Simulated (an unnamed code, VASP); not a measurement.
**One calculation of HBr, two programs**

```xyz
4
Lattice="3.0600 -2.7200 0.0115 3.0600 2.7200 0.0115 0.0211 0.0000 5.6140" Properties=species:S:1:pos:R:3 pbc="T T T"
H     3.0773   -2.3120    4.6206
H     3.0668    2.3120    1.8136
Br    3.0600   -1.3600    0.0115
Br    3.0705    1.3600    2.8185
```

Change from the starting cell: strain +0.0075 x Voigt [0, 0, 0, 0, 1, 0], atoms carried along.

Alike in both runs: task single point; functional PBE; dispersion D3(BJ); k mesh 6 × 6 × 4; occupations gaussian, width 0.05 eV; no spin polarisation.

```csv
,VASP,unnamed code
version,VASP 6.6.1,unnamed code
potentials or method,"VASP PAW PBE potentials, release 64 (H, Br)","scalar-relativistic, plane waves, PAW"
plane-wave cutoff (eV),520,420
valence electrons in the cell,16,16
```

VASP gave:

- gap on the k mesh at the Fermi level (eV): 4.77
- least direct gap on the mesh (eV): 4.77
- pressure (GPa): 2.6
- largest component of the traceless stress (GPa): 2.52
- rms of the force components (eV/Å): 0.989

Problem. What did the unnamed code give for the same quantities?

Solution. gap on the k mesh at the Fermi level (eV): 4.77; least direct gap on the mesh (eV): 4.77; pressure (GPa): 2.6; largest component of the traceless stress (GPa): 2.49; rms of the force components (eV/Å): 0.978.

Atom by atom the forces differ by 0.011 eV/Å (rms over components).

Caveats: forces of over 1 eV/Å show positions far from the minimum, so gaps and moduli don't describe the material at rest.
